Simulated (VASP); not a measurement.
The system is Zr.

```
CELL_PARAMETERS angstrom
-1.81000 1.81000 1.81000
1.81000 -1.81000 1.81000
1.81000 1.81000 -1.81000
ATOMIC_POSITIONS crystal
Zr 0.00000 0.00000 0.00000
```

This isn't the form of Zr at room conditions, which is hcp.

* Program: VASP 6.6.1
* Task: relaxation of cell and atoms
* Functional: PBE
* Dispersion: D3(BJ)
* Potentials or basis: VASP PAW PBE potentials, release 64 (Zr_sv)
* Cutoff: 600 eV
* k mesh: 10 × 10 × 10
* Occupations: fermi-dirac, width 0.05 eV
* Spin: no spin polarisation

At the start: pressure -7.0 GPa; volume 23.72 Å³/atom.

Question: Where does the relaxation end?

Answer: Over 3 steps the energy falls by 47.2 meV/atom and the volume is 21.72 Å³/atom (-8.4 %); space group Im-3m (No. 229, to 0.05 Å).

Step by step:
```
step  energy change (eV)  largest force (eV/Å)  pressure (GPa)  volume (Å³)
   1              0.0000                0.0000           -6.98        23.72
   2             -0.0196                0.0000            6.73        20.35
   3             -0.0472                0.0000           -0.04        21.72
```

Final structure:
```xyz
1
Lattice="-1.7577 1.7577 1.7577 1.7577 -1.7577 1.7577 1.7577 1.7577 -1.7577" Properties=species:S:1:pos:R:3 pbc="T T T"
Zr    0.0000    0.0000    0.0000
```

Caveat: pairwise dispersion overbinds metals, which lowers pressure and volume.

The PBE+D3(BJ) cell relaxation behind this took 40 s (wall time) on one MPI rank of Intel Xeon Platinum 8488C (Sapphire Rapids). Launch command: `mpirun -np 1 vasp_std > vasp.out`. The host was shared with other jobs, which can slow a run.
